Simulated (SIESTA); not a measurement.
ZrH2:

```xyz
3
Lattice="0.0000 2.4092 2.4092 2.4092 0.0000 2.4092 2.4092 2.4092 0.0000" Properties=species:S:1:pos:R:3 pbc="T T T"
Zr    0.0000    0.0000    0.0000
H     1.2046    1.2046    1.2046
H     3.6138    3.6138    3.6138
```

The cell is a database's computed one.

- Program: SIESTA 5.4.2
- Task: single point
- Functional: PBE
- Potentials or basis: PseudoDojo 0.4 standard (PBE files)
- Basis: DZP (energy shift 0.002 Ry)
- Grid cutoff: 800 Ry
- Energy shift: 0.002 Ry
- k mesh: 10 × 10 × 10
- Occupations: fermi-dirac, width 0.05 eV
- Spin: no spin polarisation

On this cell: pressure -0.6 GPa; largest force zero by symmetry; band gap on the k mesh none (metal or under the smearing width).

The same run follows on a disturbed copy (atoms moved at random, drawn with an rms of 0.05 Å):

```
Zr H
1.0
     0.00000    2.40923    2.40923
     2.40923    0.00000    2.40923
     2.40923    2.40923    0.00000
Zr H
1 2
Direct
  0.00908 0.98906 0.99381
  0.24951 0.25506 0.25032
  0.75775 0.74957 0.73269
```

**Question.** What changes?

**Answer.** The energy (extrapolated to zero smearing) moves by +3.5 meV/atom; pressure -0.5 GPa; largest force 0.301 eV/Å; band gap on the k mesh none (metal or under the smearing width).

Forces in eV/Å, atoms in the order of the input:
```
Zr   0.201 -0.161  0.156
H   -0.254  0.026 -0.062
H    0.054  0.136 -0.094
```

Stress tensor (GPa, compression positive):
```
-0.47  0.11 -0.40
 0.11 -0.47 -1.28
-0.40 -1.28 -0.47
```

Caveats: semicore shells carry a single zeta, which can move pressures by several GPa and volumes by a few percent; the basis of atomic orbitals isn't converged, which shifts pressures, moduli and gaps.

Run times: of two timed runs behind this (PBE single point; inputs of 3 atoms), the shorter needed 66 s of wall time and the longer 71 s, on one thread of Arm Neoverse V1. Launch command of the longer: `siesta < ZrH2.fdf > ZrH2.out 2>&1`. The hosts were shared with other jobs, which can slow a run.
